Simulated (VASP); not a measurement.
BaH2, 12 atoms in the cell. It takes space group Pnma (No. 62, orthorhombic). Conventional cell: a = 6.843 Å, b = 4.178 Å, c = 7.891 Å, α = 90.00°, β = 90.00°, γ = 90.00°. Around Ba (site symmetry m) lie 7 H at 2.61 to 2.92 Å. H (site symmetry m) is surrounded by 5 Ba at 2.81 to 3.02 Å and 5 H at 3.10 to 3.19 Å. Around H (site symmetry m) lie 4 Ba at 2.61 to 2.65 Å. The cell comes from a database or a generator and needn't be the stable form of this composition.

```yaml
Program: VASP 6.6.1
Task: electric field gradients
Functional: PBE
Potentials_or_basis: VASP PAW PBE potentials, release 64 (Ba_sv, H)
Cutoff: 520 eV
k_mesh: 3 × 5 × 3
Occupations: fermi-dirac, width 0.02 eV
Spin: no spin polarisation
Dipole_correction: no
Further_INCAR_settings: ALGO = Normal; EDIFF = 1e-08; NBANDS = 36
```

Potentials or basis: VASP PAW PBE potentials, release 64 (Ba_sv, H).

Launch:

```sh
$ cat potpaw_PBE.64/Ba_sv/POTCAR potpaw_PBE.64/H/POTCAR > POTCAR
$ mpirun -np 1 vasp_std > vasp.out
```

Hardware: 1 thread of Intel(R) Xeon(R) Platinum 8488C (Sapphire Rapids), with other jobs on the host.

**Question.** How long does it take, and how much memory?

**Answer.** Wall time 2.2 min on 1 thread of Intel(R) Xeon(R) Platinum 8488C (Sapphire Rapids), with other jobs on the host, peak memory 0.33 GiB. Counts: scf iterations 18, k points 12.
